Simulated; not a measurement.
Crystal: FeO2.

```
CELL_PARAMETERS angstrom
1.49585 0.86363 4.92114
-1.49585 0.86363 4.92114
0.00000 -1.72726 4.92114
ATOMIC_POSITIONS crystal
Fe 0.50000 0.50000 0.50000
O 0.23208 0.23208 0.23208
O 0.76792 0.76792 0.76792
```

The cell comes from a database or a generator and needn't be the stable form of this composition.

Base run:

* Program: an electronic-structure code
* Functional: LDA
* Potentials or basis: built-in PAW
* Cutoff: 420 eV
* Density cutoff: 1680 eV
* k mesh: 10 × 10 × 10
* Occupations: fermi-dirac, width 0.05 eV
* Spin: collinear spin, ferromagnetic start
* Starting moments: [3.0, 0.0, 0.0] μB

Its results: band gap on the k mesh none (metal or under the smearing width); pressure -29.5 GPa; net moment 2.00 μB per cell; site moments Fe +1.75; O +0.03 μB.

Q: The run is repeated on the same cell with these changes: functional from LDA to r2SCAN; cutoff from 420 eV to 500 eV; density cutoff from 1680 eV to 2000 eV. What comes out?

A: Band gap on the k mesh none (metal or under the smearing width); pressure -10.5 GPa; net moment 4.00 μB per cell; site moments Fe +3.39; O +0.15 μB.

Caveats: a cell with one magnetic atom can't hold antiferromagnetic order, which such compounds often take; semilocal functionals often make such compounds metallic where correlation or magnetic order opens a gap, which also shifts bond lengths; the PAW data sets come from PBE, with cores solved anew for the run's functional, which leaves a small shift of forces and pressure; the pressure on the cell as given is tens of GPa (some runs); forces of over 1 eV/Å show positions far from the minimum, so gaps and moduli don't describe the material at rest (some runs); the magnetic or orbital state may not be the lowest (some runs).

Not every run made on this cell is shown here.

Wall-clock times with 3 atoms in the input: LDA band structure, 5.5 s; r2SCAN band structure, 23 s. They ran on 2 threads of Intel Xeon 6975P-C (Granite Rapids). Launch command: `dft run input.yaml --threads 2 --pin off --max-ram 5632MiB --backend cpu --events-out ev --progress --plain --runs-dir out`. The times give a sense of scale, and aren't a controlled comparison. The hosts were shared with other jobs. The program was a development build.
